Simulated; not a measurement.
# MoP2: tests of the settings

Aim, for MoP2: relax the cell with several choices of dispersion correction.

Method: DFT PBE, scalar-relativistic, plane waves, PAW for the base; runs at other levels say so in their headings and inputs.

1 further run of the same task is left out (set aside as unsound or not needed).

**1. The structure to begin with**

It takes space group Cmc2_1 (No. 36, orthorhombic). The conventional cell has a = 3.163 Å, b = 11.197 Å, c = 4.994 Å, α = 90.00°, β = 90.00°, γ = 90.00°. Around Mo (site symmetry m) lie 7 P at 2.48 to 2.51 Å. P (site symmetry m) has 1 P at 2.15 Å and 4 Mo at 2.48 to 2.49 Å as nearest neighbours. Around P (site symmetry m) lie 1 P at 2.15 Å and 3 Mo at 2.50 to 2.51 Å.

Coordinates:

```cif
data_structure
_symmetry_space_group_name_H-M 'P 1'
_symmetry_Int_Tables_number 1
_cell_length_a 5.8176
_cell_length_b 5.8176
_cell_length_c 4.9944
_cell_angle_alpha 90.000
_cell_angle_beta 90.000
_cell_angle_gamma 148.448
_cell_volume 88.45
loop_
_atom_site_label
_atom_site_type_symbol
_atom_site_fract_x
_atom_site_fract_y
_atom_site_fract_z
_atom_site_occupancy
Mo1 Mo 0.90647 0.09353 0.49907 1
Mo2 Mo 0.09353 0.90647 0.99907 1
P1 P 0.56912 0.43088 0.38023 1
P2 P 0.43088 0.56912 0.88023 1
P3 P 0.29965 0.70035 0.19571 1
P4 P 0.70035 0.29965 0.69571 1
```

Source of the structure: the Materials Project (structure only). It is taken as it stands there.

**2. The base run, which the others are set against**

input.yaml

```yaml
crystal:
  lattice:
    - [1.5816962839, -5.5984783355, 0.0]
    - [1.5816962839, 5.5984783355, 0.0]
    - [0.0, 0.0, 4.99442287]
  atoms:
    - { symbol: Mo, position: [0.90647496, 0.09352504, 0.49906604] }
    - { symbol: Mo, position: [0.09352504, 0.90647496, 0.99906604] }
    - { symbol: P, position: [0.5691203, 0.4308797, 0.38022744] }
    - { symbol: P, position: [0.4308797, 0.5691203, 0.88022744] }
    - { symbol: P, position: [0.29964667, 0.70035333, 0.19570753] }
    - { symbol: P, position: [0.70035333, 0.29964667, 0.69570753] }
basis:
  ecutwfc: 420
kpoints:
  mp_grid: { grid: [12, 12, 8] }
hamiltonian:
  xc: pbe
scf:
  occupations: { method: gaussian, width: 0.1 }
output:
  forces: true
  stress: true
  eigenvalues: true
  populations: true
  write_density: true
  write_potential: true
  elf: true
  volumetric_format: npy
```


**3. Relaxing with dispersion correction D3(BJ)**

input.yaml: that of step 2 with these lines changed.

```diff
@@ -18,2 +18,3 @@
   xc: pbe
+  dispersion: d3bj
 scf:
@@ -24,6 +25,6 @@
   eigenvalues: true
-  populations: true
-  write_density: true
-  write_potential: true
-  elf: true
-  volumetric_format: npy
+relax:
+  adjacent_minimum: "off"
+  f_tol: 0.01
+  max_steps: 60
+  cell: { stress_tol: 0.05 }
```

Command:

```console
> dft run input.yaml --threads 1 --pin off --max-ram 2560MiB --backend cpu --events-out ev --progress --plain --runs-dir out
```

What it wrote:

```text
Warning: RAYON_NUM_THREADS=1 ignored (pool sized by the plan → 1); use --threads N
Engine: dft, x86_64-unknown-linux-gnu
Pseudopotentials: kind: paw
Pseudopotential: Mo, paw, valence charge 14, recommended cutoff 420 eV (normal), Mo.paw
Pseudopotential: P, paw, valence charge 5, recommended cutoff 420 eV (normal), P.paw
Functional definition: PBE
  parameter kappa = 0.804
  parameter beta = 0.06672455060314922
  exchange = pbe_x(kappa = kappa, mu = beta*pi^2/3)
  correlation = pbe_c(beta = beta)
Crystal: 6 atoms, lattice volume = 88.452 Å³
Basis set: ecut = 420 eV, 1743 PW (Γ), exchange–correlation on 80×80×72 points (8 copies of the dense FFT grid, shifted against one another)
Bands: 30, of which v1, the nominal top of the filled ones, is band 24 counted from 1 (23 counted from 0)
Symmetry: 4 space group operations
Space group: Cmc21 (ITA 36), of the structure as read, at distance tolerance 4.5e-5 Å
k-points: 215 of 1152 (time reversal used)
Non-local potential: Mo, projectors of the file, l = 0: 3, l = 1: 2, l = 2: 2, l = 3: 1
Non-local potential: P, projectors of the file, l = 0: 2, l = 1: 2, l = 2: 2
PAW form: soft (Blöchl's): semilocal exchange-correlation on the pseudo side does not see the compensation charge
PAW one-centre angular grid: Mo, 590 points (default); XC on 64 Gauss nodes
PAW one-centre angular grid: P, 110 points (default); XC on 64 Gauss nodes
Initial density: superposition of atomic densities (neutral atoms: chi_scale 0, normalization atom), corrected by the library's trained network
Initial wavefunctions: pseudopotential atomic-orbital guess
Functional: x = pbe(κ = 0.804, μ = 0.2195149727645171), c = pbe(β = 0.06672455060314922)
SCF iter   1: F=—  HF=-12941.438838 eV  |F-HF|=—  |Δ(HF+E_count)|=         —  Δρ=6.49e-3  dr2=2.41e-2  ethr=1.77e-3  ⟨swp⟩=6.2  Hψ=30361  notcnv=0
preconditioner: auto → Kerker (q_TF=auto, 2.464 Å⁻¹)  [metal: Δε(μ)=0.012 eV  Ē_g=7.479 eV  σ=0.100 eV  W_gap=0.07  n_scr=22 (ndim 8)  ℏωp=22.3 eV  f_vac=0.000  D(μ)=1.14/eV (n_scr^D=4)]
SCF iter   2: F=—  HF=-12941.439324 eV  |F-HF|=—  |Δ(HF+E_count)|=   4.86e-4  Δρ=3.50e-3  dr2=6.62e-3  ethr=5.02e-5  ⟨swp⟩=1.5  Hψ=8378  notcnv=0  defer=1
SCF iter   3: F=—  HF=-12941.439888 eV  |F-HF|=—  |Δ(HF+E_count)|=   5.64e-4  Δρ=5.21e-4  dr2=2.58e-4  ethr=1.38e-5  ⟨swp⟩=2.5  Hψ=9766  notcnv=0  defer=1
SCF iter   4: F=—  HF=-12941.439865 eV  |F-HF|=—  |Δ(HF+E_count)|=   2.37e-5  Δρ=1.22e-4  dr2=1.36e-5  ethr=5.37e-7  ⟨swp⟩=2.2  Hψ=9376  notcnv=0  defer=1
SCF iter   5: F=—  HF=-12941.439862 eV  |F-HF|=—  |Δ(HF+E_count)|=   2.98e-6  Δρ=2.46e-5  dr2=6.74e-7  ethr=2.83e-8  ⟨swp⟩=2.6  Hψ=9926  notcnv=0  defer=1
SCF iter   6: F=-12941.439862 eV  HF=-12941.439862 eV  |F-HF|=6.95e-10  |Δ(HF+E_count)|=   8.46e-8  Δρ=5.62e-6  dr2=3.15e-8  ethr=2.08e-10  ⟨swp⟩=8.4  Hψ=29687  notcnv=0
SCF 1 converged in 6 iterations: F = -12941.439862 eV  dr2 = 3.15e-8
relax step   1: F+E_penalty+E_count = -12941.43986181 eV  Δ(F+E_penalty+E_count) = +0.000e0 eV  max|allowed force component| = 2.985e-1 eV/Å  Δτ_max = 0.0000 Å  P = -4.917 GPa  Ω = 88.452 Å³  (6 SCF iters, dr2 threshold 1.00e-7 eV, accepted)
Crystal: 6 atoms, lattice volume = 84.291 Å³
Basis set: ecut = 420 eV, 1639 PW (Γ), exchange–correlation on 80×80×72 points (8 copies of the dense FFT grid, shifted against one another)
Initial density: handed on by an earlier stage of this run
Initial wavefunctions: those handed on with the density
iter 1 solved again at ethr=8.96e-5 eV; its pass at ethr=3.10e-3 eV (dr2=4.30e-2 eV) is discarded
SCF iter   1: F=—  HF=-12941.465695 eV  |F-HF|=—  |Δ(HF+E_count)|=         —  Δρ=7.41e-3  dr2=4.29e-2  ethr=8.96e-5  ⟨swp⟩=1.0  Hψ=34872  notcnv=0
preconditioner: auto → Kerker (q_TF=auto, 2.484 Å⁻¹)  [metal: Δε(μ)=0.014 eV  Ē_g=7.757 eV  σ=0.100 eV  W_gap=0.08  n_scr=22 (ndim 8)  ℏωp=22.9 eV  f_vac=0.000  D(μ)=1.22/eV (n_scr^D=4)]
SCF iter   2: F=—  HF=-12941.459170 eV  |F-HF|=—  |Δ(HF+E_count)|=   6.53e-3  Δρ=4.35e-3  dr2=1.57e-2  ethr=8.94e-5  ⟨swp⟩=1.0  Hψ=6450  notcnv=0
SCF iter   3: F=—  HF=-12941.455587 eV  |F-HF|=—  |Δ(HF+E_count)|=   3.58e-3  Δρ=4.68e-4  dr2=2.35e-4  ethr=3.27e-5  ⟨swp⟩=2.7  Hψ=10548  notcnv=0
SCF iter   4: F=—  HF=-12941.455581 eV  |F-HF|=—  |Δ(HF+E_count)|=   5.92e-6  Δρ=1.21e-4  dr2=1.86e-5  ethr=4.89e-7  ⟨swp⟩=2.4  Hψ=10344  notcnv=0
SCF iter   5: F=—  HF=-12941.455581 eV  |F-HF|=—  |Δ(HF+E_count)|=   1.94e-7  Δρ=2.37e-5  dr2=7.56e-7  ethr=3.87e-8  ⟨swp⟩=2.6  Hψ=9967  notcnv=0
SCF iter   6: F=-12941.455581 eV  HF=-12941.455581 eV  |F-HF|=1.01e-9  |Δ(HF+E_count)|=   1.10e-8  Δρ=5.60e-6  dr2=2.47e-8  ethr=1.25e-9  ⟨swp⟩=5.4  Hψ=26175  notcnv=0
SCF 2 converged in 6 iterations: F = -12941.455581 eV  dr2 = 2.47e-8
relax step   2: F+E_penalty+E_count = -12941.45558066 eV  Δ(F+E_penalty+E_count) = -1.572e-2 eV  max|allowed force component| = 2.891e-1 eV/Å  Δτ_max = 0.0673 Å  P = +2.248 GPa  Ω = 84.291 Å³  energy of the carried Pulay correction = +9.476e-4 eV  (6 SCF iters, dr2 threshold 6.00e-7 eV, accepted)
Crystal: 6 atoms, lattice volume = 85.807 Å³
Basis set: ecut = 420 eV, 1663 PW (Γ), exchange–correlation on 80×80×72 points (8 copies of the dense FFT grid, shifted against one another)
iter 1 solved again at ethr=3.13e-5 eV; its pass at ethr=3.10e-3 eV (dr2=1.50e-2 eV) is discarded
SCF iter   1: F=—  HF=-12941.498266 eV  |F-HF|=—  |Δ(HF+E_count)|=         —  Δρ=4.14e-3  dr2=1.46e-2  ethr=3.13e-5  ⟨swp⟩=1.0  Hψ=33642  notcnv=0
preconditioner: auto → Kerker (q_TF=auto, 2.477 Å⁻¹)  [metal: Δε(μ)=0.004 eV  Ē_g=7.673 eV  σ=0.100 eV  W_gap=0.02  n_scr=22 (ndim 8)  ℏωp=22.7 eV  f_vac=0.000  D(μ)=1.20/eV (n_scr^D=4)]
SCF iter   2: F=—  HF=-12941.496026 eV  |F-HF|=—  |Δ(HF+E_count)|=   2.24e-3  Δρ=2.40e-3  dr2=5.18e-3  ethr=3.03e-5  ⟨swp⟩=1.0  Hψ=6450  notcnv=0
SCF iter   3: F=—  HF=-12941.494835 eV  |F-HF|=—  |Δ(HF+E_count)|=   1.19e-3  Δρ=2.53e-4  dr2=8.92e-5  ethr=1.08e-5  ⟨swp⟩=2.5  Hψ=9846  notcnv=0
SCF iter   4: F=—  HF=-12941.494825 eV  |F-HF|=—  |Δ(HF+E_count)|=   1.02e-5  Δρ=7.52e-5  dr2=6.49e-6  ethr=1.86e-7  ⟨swp⟩=2.4  Hψ=9738  notcnv=0
iter 5 did not close the SCF: its close was put off for the readings that it lacked (scf_convergence_deferred on its scf_iter line)
SCF iter   5: F=-12941.494825 eV  HF=-12941.494825 eV  |F-HF|=1.25e-7  |Δ(HF+E_count)|=   1.74e-7  Δρ=1.38e-5  dr2=2.93e-7  ethr=1.35e-8  ⟨swp⟩=2.5  Hψ=9847  notcnv=0
SCF iter   6: F=-12941.494825 eV  HF=-12941.494825 eV  |F-HF|=2.69e-10  |Δ(HF+E_count)|=   5.15e-9  Δρ=3.66e-6  dr2=1.04e-8  ethr=6.11e-10  ⟨swp⟩=2.8  Hψ=23256  notcnv=0
SCF 3 converged in 6 iterations: F = -12941.494825 eV  dr2 = 1.04e-8
relax step   3: F+E_penalty+E_count = -12941.49482463 eV  Δ(F+E_penalty+E_count) = -3.924e-2 eV  max|allowed force component| = 4.839e-2 eV/Å  Δτ_max = 0.0320 Å  P = -0.176 GPa  Ω = 85.807 Å³  energy of the carried Pulay correction = +5.971e-4 eV  (6 SCF iters, dr2 threshold 6.00e-7 eV, accepted)
Crystal: 6 atoms, lattice volume = 85.755 Å³
iter 1 solved again at ethr=1.22e-7 eV; its pass at ethr=3.10e-3 eV (dr2=5.84e-5 eV) is discarded
SCF iter   1: F=—  HF=-12941.495173 eV  |F-HF|=—  |Δ(HF+E_count)|=         —  Δρ=2.94e-4  dr2=6.03e-5  ethr=1.22e-7  ⟨swp⟩=2.9  Hψ=32269  notcnv=0
preconditioner: auto → Kerker (q_TF=auto, 2.477 Å⁻¹)  [metal: Δε(μ)=0.006 eV  Ē_g=7.672 eV  σ=0.100 eV  W_gap=0.03  n_scr=22 (ndim 8)  ℏωp=22.7 eV  f_vac=0.000  D(μ)=1.19/eV (n_scr^D=4)]
SCF iter   2: F=—  HF=-12941.495161 eV  |F-HF|=—  |Δ(HF+E_count)|=   1.19e-5  Δρ=1.66e-4  dr2=1.95e-5  ethr=1.22e-7  ⟨swp⟩=1.0  Hψ=6450  notcnv=0
SCF iter   3: F=—  HF=-12941.495156 eV  |F-HF|=—  |Δ(HF+E_count)|=   4.52e-6  Δρ=2.22e-5  dr2=7.38e-7  ethr=4.07e-8  ⟨swp⟩=2.6  Hψ=10027  notcnv=0
iter 4 did not close the SCF: its close was put off for the readings that it lacked (scf_convergence_deferred on its scf_iter line)
SCF iter   4: F=-12941.495156 eV  HF=-12941.495156 eV  |F-HF|=2.06e-8  |Δ(HF+E_count)|=   1.43e-7  Δρ=7.45e-6  dr2=5.52e-8  ethr=1.54e-9  ⟨swp⟩=2.0  Hψ=8912  notcnv=0
iter 5 did not close the SCF: its close was put off for the readings that it lacked (scf_convergence_deferred on its scf_iter line)
SCF iter   5: F=-12941.495156 eV  HF=-12941.495156 eV  |F-HF|=3.27e-10  |Δ(HF+E_count)|=   3.86e-9  Δρ=1.21e-6  dr2=1.39e-9  ethr=1.15e-10  ⟨swp⟩=2.5  Hψ=9215  notcnv=0
SCF iter   6: F=-12941.495156 eV  HF=-12941.495156 eV  |F-HF|=3.64e-12  |Δ(HF+E_count)|=  9.46e-11  Δρ=3.05e-7  dr2=7.99e-11  ethr=2.90e-12  ⟨swp⟩=1.0  Hψ=17832  notcnv=0
SCF 4 converged in 6 iterations: F = -12941.495156 eV  dr2 = 7.99e-11
relax step   4: F+E_penalty+E_count = -12941.49515628 eV  Δ(F+E_penalty+E_count) = -3.316e-4 eV  max|allowed force component| = 2.074e-2 eV/Å  Δτ_max = 0.0021 Å  P = -0.055 GPa  Ω = 85.755 Å³  energy of the carried Pulay correction = +6.091e-4 eV  (6 SCF iters, dr2 threshold 2.80e-7 eV, accepted)
Crystal: 6 atoms, lattice volume = 85.726 Å³
iter 1 solved again at ethr=1.67e-8 eV; its pass at ethr=3.10e-3 eV (dr2=8.04e-6 eV) is discarded
SCF iter   1: F=—  HF=-12941.495208 eV  |F-HF|=—  |Δ(HF+E_count)|=         —  Δρ=1.09e-4  dr2=8.61e-6  ethr=1.67e-8  ⟨swp⟩=2.2  Hψ=31736  notcnv=0
preconditioner: auto → Kerker (q_TF=auto, 2.477 Å⁻¹)  [metal: Δε(μ)=0.006 eV  Ē_g=7.675 eV  σ=0.100 eV  W_gap=0.03  n_scr=22 (ndim 8)  ℏωp=22.7 eV  f_vac=0.000  D(μ)=1.19/eV (n_scr^D=4)]
SCF iter   2: F=—  HF=-12941.495204 eV  |F-HF|=—  |Δ(HF+E_count)|=   4.29e-6  Δρ=6.21e-5  dr2=2.93e-6  ethr=1.67e-8  ⟨swp⟩=1.0  Hψ=6450  notcnv=0
SCF iter   3: F=—  HF=-12941.495203 eV  |F-HF|=—  |Δ(HF+E_count)|=   7.86e-7  Δρ=7.10e-6  dr2=6.56e-8  ethr=6.11e-9  ⟨swp⟩=2.0  Hψ=9135  notcnv=0
iter 4 did not close the SCF: its close was put off for the readings that it lacked (scf_convergence_deferred on its scf_iter line)
SCF iter   4: F=-12941.495203 eV  HF=-12941.495203 eV  |F-HF|=6.71e-10  |Δ(HF+E_count)|=   1.21e-8  Δρ=2.11e-6  dr2=3.34e-9  ethr=1.37e-10  ⟨swp⟩=2.0  Hψ=9378  notcnv=0
iter 5 did not close the SCF: its close was put off for the readings that it lacked (scf_convergence_deferred on its scf_iter line)
SCF iter   5: F=-12941.495203 eV  HF=-12941.495203 eV  |F-HF|=3.09e-11  |Δ(HF+E_count)|=  6.73e-11  Δρ=3.30e-7  dr2=1.30e-10  ethr=6.96e-12  ⟨swp⟩=2.4  Hψ=9950  notcnv=0
SCF iter   6: F=-12941.495203 eV  HF=-12941.495203 eV  |F-HF|=0.00e0  |Δ(HF+E_count)|=  7.28e-12  Δρ=7.32e-8  dr2=4.98e-12  ethr=1.00e-12  ⟨swp⟩=1.1  Hψ=13873  notcnv=0
SCF 5 converged in 6 iterations: F = -12941.495203 eV  dr2 = 4.98e-12
relax step   5: F+E_penalty+E_count = -12941.49520315 eV  Δ(F+E_penalty+E_count) = -4.687e-5 eV  max|allowed force component| = 5.063e-3 eV/Å  Δτ_max = 0.0008 Å  P = +0.018 GPa  Ω = 85.726 Å³  energy of the carried Pulay correction = +6.157e-4 eV  (6 SCF iters, dr2 threshold 2.69e-8 eV, accepted)
Initial wavefunctions: pseudopotential atomic-orbital guess (no wavefunctions were taken with the density)
iter 1 solved again at ethr=1.71e-7 eV; its pass at ethr=3.10e-3 eV (dr2=8.22e-5 eV) is discarded
SCF iter   1: F=—  HF=-12941.494635 eV  |F-HF|=—  |Δ(HF+E_count)|=         —  Δρ=5.07e-5  dr2=3.03e-7  ethr=1.71e-7  ⟨swp⟩=3.1  Hψ=46713  notcnv=0
SCF iter   2: F=—  HF=-12941.494635 eV  |F-HF|=—  |Δ(HF+E_count)|=   4.19e-7  Δρ=2.66e-5  dr2=7.91e-8  ethr=6.32e-10  ⟨swp⟩=2.0  Hψ=10974  notcnv=0
SCF iter   3: F=—  HF=-12941.494635 eV  |F-HF|=—  |Δ(HF+E_count)|=   1.06e-7  Δρ=1.21e-6  dr2=4.10e-10  ethr=1.65e-10  ⟨swp⟩=2.7  Hψ=11615  notcnv=0
iter 4 did not close the SCF: its close was put off for the readings that it lacked (scf_convergence_deferred on its scf_iter line)
SCF iter   4: F=-12941.494635 eV  HF=-12941.494635 eV  |F-HF|=5.46e-12  |Δ(HF+E_count)|=  2.62e-10  Δρ=2.08e-7  dr2=2.49e-11  ethr=1.00e-12  ⟨swp⟩=2.3  Hψ=11264  notcnv=0
iter 5 did not close the SCF: its close was put off for the readings that it lacked (scf_convergence_deferred on its scf_iter line)
SCF iter   5: F=-12941.494635 eV  HF=-12941.494635 eV  |F-HF|=3.64e-12  |Δ(HF+E_count)|=    0.00e0  Δρ=3.32e-8  dr2=8.17e-13  ethr=1.00e-12  ⟨swp⟩=1.0  Hψ=6450  notcnv=0
iter 6 did not close the SCF: its close was put off for the readings that it lacked (scf_convergence_deferred on its scf_iter line)
SCF iter   6: F=-12941.494635 eV  HF=-12941.494635 eV  |F-HF|=7.28e-12  |Δ(HF+E_count)|=  3.64e-12  Δρ=4.63e-9  dr2=2.04e-14  ethr=1.00e-12  ⟨swp⟩=1.0  Hψ=6450  notcnv=0
iter 7 did not close the SCF: its close was put off for the readings that it lacked (scf_convergence_deferred on its scf_iter line)
SCF iter   7: F=-12941.494635 eV  HF=-12941.494635 eV  |F-HF|=3.64e-12  |Δ(HF+E_count)|=  3.64e-12  Δρ=1.43e-9  dr2=3.61e-15  ethr=1.00e-12  ⟨swp⟩=1.0  Hψ=6450  notcnv=0
SCF iter   8: F=-12941.494635 eV  HF=-12941.494635 eV  |F-HF|=3.64e-12  |Δ(HF+E_count)|=  1.82e-12  Δρ=4.15e-10  dr2=2.77e-16  ethr=1.00e-12  ⟨swp⟩=1.0  Hψ=13778  notcnv=0
SCF 6 converged in 8 iterations: F = -12941.494635 eV  dr2 = 2.77e-16
relax step   6: F+E_penalty+E_count = -12941.49463549 eV  Δ(F+E_penalty+E_count) = +5.677e-4 eV  max|allowed force component| = 5.038e-3 eV/Å  Δτ_max = 0.0000 Å  P = +0.013 GPa  Ω = 85.726 Å³  stress off target by 2.93e-2 GPa  SCF on the basis re-selected at this cell (its energy is not comparable with the rows above)  (8 SCF iters)
basis re-selected at this cell: Δ(F+E_penalty+E_count) = +5.677e-4 eV, ΔP = -0.005 GPa vs the last step (what re-selecting the basis moved, of the pressure what is left beyond the Pulay correction that the steps carried, after the strain that the cell walked since its last selection, with what the two solves' SCF thresholds leave and, on support functions, any second-order correction that the steps lacked; it is no measure of the basis error at this ecutwfc). This SCF's stress stands 2.93e-2 GPa from its target on what of the cell is left free (relax.cell.stress_tol is 5.00e-2 GPa) and its largest allowed force component is 5.04e-3 eV/Å (relax.f_tol is 1.00e-2 eV/Å): within both
SCF converged after 8 iterations
Free energy (F): -12941.494635 eV
Harris-Foulkes:  -12941.494635 eV  (|F-HF|=3.64e-12)
Internal energy: -12941.488705 eV  (E = F + TS)
E sigma→0 (E₀):  -12941.491670 eV
Entropy (-TS):   -0.005931 eV (-0.988 meV/atom)
Fermi energy:    15.127429 eV
--- Per-component energies (eV) ---
  E_band       = -113.527891
  E_kinetic    = 1181.146610
  E_local      = -2479.062295  (includes V_loc(G=0)·N_el)
  E_nonlocal   = 419.499056
  E_hartree    = 897.605542
  E_xc         = -620.794380
  E_vxc        = -711.856333  (∫ρ·V_xc dr)
  E_paw        = -8680.299280  (= ΣΔE_a)
  E_vpaw       = -318.466124  (= ΣTr[D̂ρ^β])
  E_aug_tail   = 0.000113  (compensation charges beyond the density's cutoff)
  E_ewald      = -3656.072424
  E_disp       = -3.511645  (pairwise vdW)
  E_smearing   = -0.005931  (= −TS)
  E_closure    = -0.000000  (closes the sum)
  Σ components = -12941.494635   (vs F -12941.494635, Δ=0.00e0)
--- Forces (eV/Å), atoms counted from 1 ---
  atom   1  Mo     0.00000000    -0.00113134     0.00463074
  atom   2  Mo     0.00000000     0.00113134     0.00463074
  atom   3  P      0.00000000     0.00081659    -0.00503795
  atom   4  P      0.00000000    -0.00081659    -0.00503795
  atom   5  P      0.00000000     0.00336897     0.00040722
  atom   6  P      0.00000000    -0.00336897     0.00040722
  max |Σ_I F_I| component: 6.71e-10 eV/Å
--- Stress (GPa, compression-positive) ---
        0.012203       0.000000       0.000000
        0.000000       0.029312       0.000000
        0.000000       0.000000      -0.003377
  P = ⅓ Tr σ = 0.0127 GPa (0.127 kbar)
--- Band table (eV; the first three rows and the last of 215) ---
  k-point 0: bands = ["-45.7743", "-45.7580", "-19.9704", "-19.9267", "-19.9212", "-19.9046", "-19.8384", "-19.8298", "0.1871", "2.7169", "4.9948", "5.7324", "8.4430", "8.9810", "10.1079", "10.5975", "11.2411", "12.7380", "12.7651", "12.8575", "13.1560", "13.7247", "13.9264", "14.3039", "15.5426", "16.2349", "16.5157", "17.0328", "17.7723", "19.3840"]
  k-point 1: bands = ["-45.7736", "-45.7586", "-19.9699", "-19.9258", "-19.9247", "-19.9055", "-19.8368", "-19.8291", "0.2770", "2.6601", "5.0222", "5.5165", "8.4719", "9.1447", "9.4512", "11.1285", "11.4550", "12.4814", "12.6996", "12.8099", "13.5024", "13.7647", "13.9005", "14.4736", "15.6240", "16.2755", "16.6191", "17.2061", "17.7212", "19.2753"]
  k-point 2: bands = ["-45.7719", "-45.7603", "-19.9679", "-19.9336", "-19.9234", "-19.9078", "-19.8332", "-19.8276", "0.5398", "2.4392", "5.0889", "5.1999", "8.1541", "8.6498", "9.9222", "11.5697", "11.8664", "12.2017", "12.4057", "12.8759", "13.8777", "13.8945", "14.0328", "14.7707", "15.8284", "16.3273", "16.9010", "17.5941", "17.6575", "19.1294"]
  k-point 214: bands = ["-45.7661", "-45.7661", "-19.9626", "-19.9626", "-19.9156", "-19.9156", "-19.8201", "-19.8201", "1.9320", "1.9320", "3.8218", "3.8218", "9.6923", "9.6923", "10.9115", "10.9115", "12.1675", "12.1675", "12.3510", "12.3510", "13.5342", "13.5342", "14.0697", "14.0697", "16.3670", "16.3670", "17.7778", "17.7778", "18.0677", "18.0677"]
--- Relaxed structure (5 steps of the walk, 5 accepted, 1 SCFs on fresh bases) ---
  F+E_penalty+E_count = -12941.49463549 eV   max|allowed force component| = 5.038e-3 eV/Å   (the final SCF, on the basis selected at the relaxed cell)
  cell:  # Å, volume = 85.7264 Å³
    - [1.5593699118994782, -5.5623310970219, 0.0]
    - [1.5593699118994782, 5.5623310970219, 0.0]
    - [0.0, 0.0, 4.941724654895968]
  atoms:
    - { symbol: Mo, position: [0.9067565434072575, 0.09324345659274247, 0.49735272256827523] }
    - { symbol: Mo, position: [0.09324345659274247, 0.9067565434072575, 0.9973527225682751] }
    - { symbol: P, position: [0.5703938732470267, 0.42960612675297327, 0.3805548875017202] }
    - { symbol: P, position: [0.42960612675297327, 0.5703938732470267, 0.8805548875017201] }
    - { symbol: P, position: [0.29655733645412735, 0.7034426635458726, 0.1970933999300045] }
    - { symbol: P, position: [0.7034426635458726, 0.29655733645412735, 0.6970933999300046] }
```

Run time: 3.6 min. Hardware: 1 thread of AMD EPYC 7R43 (Zen 3), shared host; peak memory 0.76 GiB.

The steps of the relaxation:

| step | energy from step 1 (eV/cell) | largest force component (eV/Å) | pressure (GPa) | volume (Å³) |
| --- | --- | --- | --- | --- |
| 1 | 0.0000 | 0.2985 | -4.92 | 88.45 |
| 2 | -0.0157 | 0.2891 | 2.25 | 84.29 |
| 3 | -0.0550 | 0.0484 | -0.18 | 85.81 |
| 4 | -0.0553 | 0.0207 | -0.06 | 85.76 |
| 5 | -0.0553 | 0.0051 | 0.02 | 85.73 |
| 6 | -0.0548 | 0.0050 | 0.01 | 85.73 |

Step 1 is the start. Step 6 repeats the geometry before it on a plane-wave basis chosen anew for that cell, so its energy need not be comparable with the rows above.

Lengths and angles in the start's conventional setting:

|  | before | after | change |
| --- | --- | --- | --- |
| a (Å) | 3.163 | 3.119 | -1.4 % |
| b (Å) | 11.197 | 11.125 | -0.6 % |
| c (Å) | 4.994 | 4.942 | -1.1 % |
| volume (Å³/atom) | 14.74 | 14.29 | -3.1 % |
| shortest distance (Å) | 2.154 | 2.154 | 0.0 % |
| space group (0.01 Å) | Cmc2_1 | Cmc2_1 | same |

The run keeps the 4 symmetry operations of the start, so it could not have lowered the symmetry.

Result: -2156.9153 eV/atom at zero smearing, volume 14.29 Å³/atom and no gap on the mesh.

(Part 1 of 4 ends here.)
